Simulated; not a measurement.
Si₂Mo on a mismatched substrate

All numbers below come from DFT PBEsol, scalar-relativistic, plane waves, PAW. Run with 420 eV cutoff, 12×12×6 k-mesh, Gaussian smearing of 0.10 eV, no spin polarisation.

Starting point, cell and atoms relaxed:

```yaml
crystal:
  lattice:
    - [3.19007, 0.00000, 0.00000]
    - [0.00000, 3.19007, 0.00000]
    - [0.00000, 0.00000, 7.82138]
  atoms:
    - { symbol: Si, position: [0.00000, 0.00000, 0.33506] }
    - { symbol: Si, position: [0.50000, 0.50000, 0.16494] }
    - { symbol: Si, position: [0.50000, 0.50000, 0.83506] }
    - { symbol: Si, position: [0.00000, 0.00000, 0.66494] }
    - { symbol: Mo, position: [0.00000, 0.00000, 0.00000] }
    - { symbol: Mo, position: [0.50000, 0.50000, 0.50000] }
```

The a-b plane is strained alike in both directions, as on a substrate, while c and the atoms relax within the symmetry that the strain leaves. Stress is positive in compression; energies are free energies at the smearing used, per atom. In a metal the modulus and the response of c depend on the k mesh and the smearing, and in simple metals such as Al they can be off by tens of per cent.

```
strain (%) c (Å)  σ in plane (GPa)  ΔE (meV/atom)
      -4.5  7.9859             26.44          92.40
      -3.0  7.9226             16.77          40.10
      -1.5  7.8666              8.05           9.86
      +0.0  7.8214              0.04           0.00
      +1.5  7.7800             -7.04           8.89
      +3.0  7.7446            -13.24          34.65
      +4.5  7.7130            -18.59          75.38
```

Question: Get the biaxial modulus twice, from the stresses and from the energies of the innermost pair.

Answer: From stress: M = −Δσ/Δε = (8.05 − (-7.04)) / 0.030 = 503 GPa. Two in-plane directions each store σε/2, so the energy density is Mε²: M = (mean ΔE)/(V ε²) = 9.38 meV / (13.266 Å³ × 0.015²) × 0.16022 GPa Å³/meV = 503 GPa. The two agree.

Question: How well does Mε², with M from the stresses, predict the outermost points?

Answer: 84.4 meV predicted against 92.4 computed at -4.5 %; 84.4 meV predicted against 75.4 computed at +4.5 %. Compression costs more than stretching, the usual sign of bonds that stiffen as they shorten.

Question: How does c respond, and up to what thickness can a film with 1 % or 2 % misfit stay coherent on a thick substrate?

Answer: c answers with ε_c = −0.37 ε. In an isotropic solid that ratio is 2ν/(1 − ν), so ν = r/(2 + r) = 0.16. A film of thickness h stores Mε²h per area, 50.3 mJ/m² per nm at 1 %. The Matthews–Blakeslee balance for pure edge misfit dislocations, h = b/(8πf(1 + ν)) × (ln(h/b) + 1), with b taken as the in-plane vector a = 3.19 Å, solved by iteration, gives 3.8 nm at f = 1 % and 1.3 nm at 2 %. This is an isotropic estimate in which the moduli cancel; the real Burgers vector, glide system, anisotropy and slow kinetics can shift it by a factor of a few, mostly upward.

Wall times with 6 atoms in the input, where recorded: PBEsol single point, 11 s on one thread of Intel Xeon Platinum 8375C (Ice Lake); PBEsol cell relaxation (6 runs), 59 s to 1.7 min each on one thread of Arm Neoverse V1. Launch command: `dft run input.yaml --threads 1 --pin off --max-ram 2560MiB --backend cpu --events-out ev --progress --plain --runs-dir out`. This isn't a like-for-like benchmark. The hosts were shared with other jobs. The program was a development build.
